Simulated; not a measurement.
# Structures of NiO2: which is lowest?

Plane-wave DFT with scalar-relativistic PAW potentials, cutoff 420 eV, Γ-centred meshes chosen by cell and gap, Gaussian smearing with energies taken to zero width. Every cell was relaxed (cell and atoms) in a run of its own, within the symmetry of its start. U_eff on d shells: Ni 6.2 eV. Functional: PBE+U+D3(BJ).

Relaxed structures (starts from databases or built by putting these elements on another compound's sites):
A. P-3m1, 3 atoms in the computed cell, a = 2.808 Å, c = 4.474 Å; sites (symmetry × multiplicity) Ni -3m. × 1, O 3m. × 2; start: database
B. C2/m, 3 atoms in the computed cell, a = 4.863 Å, b = 2.808 Å, c = 4.784 Å, β = 109.6°; sites (symmetry × multiplicity) Ni 2/m × 2, O m × 4; start: database
C. R-3m, 3 atoms in the computed cell, a = 2.804 Å, c = 14.536 Å; sites (symmetry × multiplicity) Ni -3m × 3, O 3m × 6; start: database

Problem. Rank them by energy. Could pressure change the order?

Solution.
| structure | group | E − E(lowest) (meV/atom) | V (Å³/atom) | gap on mesh (eV) |
| --- | --- | --- | --- | --- |
| A | P-3m1 | 0.0 | 10.18 | 1.30 |
| B | C2/m | 0.2 | 10.25 | 1.33 |
| C | R-3m | 9.7 | 11.00 | 1.39 |

A and B are level within the 2 meV/atom that separate runs leave open. The two lowest differ in volume by under 3 %, too little for a first-order estimate of what pressure does to that pair (other pairs aren't weighed here). Other structures may lie lower than all of these, and vibrations aren't counted.

Cost: 3 timed runs behind this (PBE+U+D3(BJ) cell relaxation; inputs of 3 atoms) took 15 s to 2.1 min of wall time each, on one thread of Intel Xeon 6975P-C (Granite Rapids) or Intel Xeon Platinum 8259CL (Skylake/Cascade Lake). Launch command: `dft run input.yaml --threads 1 --pin off --max-ram 2560MiB --backend cpu --events-out ev --progress --plain --runs-dir out`. The hosts were shared with other jobs. The program was a development build.
